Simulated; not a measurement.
All-electron card of Gd2SeO2

```
Gd Se O
1.0
     3.87300    0.00000    0.00000
    -1.93650    3.35412    0.00000
     0.00000    0.00000    6.85400
Gd Se O
2 1 2
Cartesian
  0.0000 2.2361 1.9877
  1.9365 1.1180 4.8663
  0.0000 0.0000 0.0000
  0.0000 2.2361 4.2495
  1.9365 1.1180 2.6045
```

Atom numbers follow the list: Gd1, Gd2, Se3, O4, O5.

The cell is COD entry 2310835, as deposited and not checked against the literature; nothing was relaxed.

Semilocal functionals without a Hubbard term describe localised f shells poorly; where the shell is localised, the real material differs.

Other magnetic orders may lie lower; this is the state that the run reached.

No spin–orbit coupling, which matters for the heavy atoms here.

All numbers are computed: DFT, PBE, all-electron LAPW, scalar-relativistic; DFT, PBE, PAW with the program's default frozen-core files, scalar-relativistic.

For LAPW: a Γ-centred 10×10×5 k mesh, Fermi–Dirac smearing of 0.05 eV, basis error target 0.5 meV/atom, spin-polarised from start moments Gd1 7, Gd2 7 μB. PAW takes a cutoff of 420 eV at this cell. The runs share mesh, smearing and spin set-up. Values come from LAPW unless marked.

- Pressure at this cell: 3.19 GPa
- Band gap: 1.38 eV, indirect from A (0, 0, 0.5) to Γ
- Stress xx, yy, zz (compression positive): 2.94, 2.94, 3.70 GPa
- Largest force: 0.449 eV/Å on O4
- Moment of the cell: 14.00 μB
- Moments in the spheres: Gd1 6.91, Se3 0.01, O4 0.01 μB
- Smallest direct gap on the path: 1.50 eV
- Löwdin charges (with 0.10 e of the cell spilling out of the atomic basis, so their sizes and signs hang on that basis): Gd1 0.84, Se3 -0.37, O4 -0.60 e
- Bader charges (from the PAW run): Gd1 +1.95, Se3 -1.25, O4 -1.33 e
- Volume per atom: 17.81 Å³

Time and hardware: of two timed runs behind this (inputs of 5 atoms), the shorter took 29 s of wall time and the longer 2.1 min, on 2 threads (processor not recorded). The program was a development build.
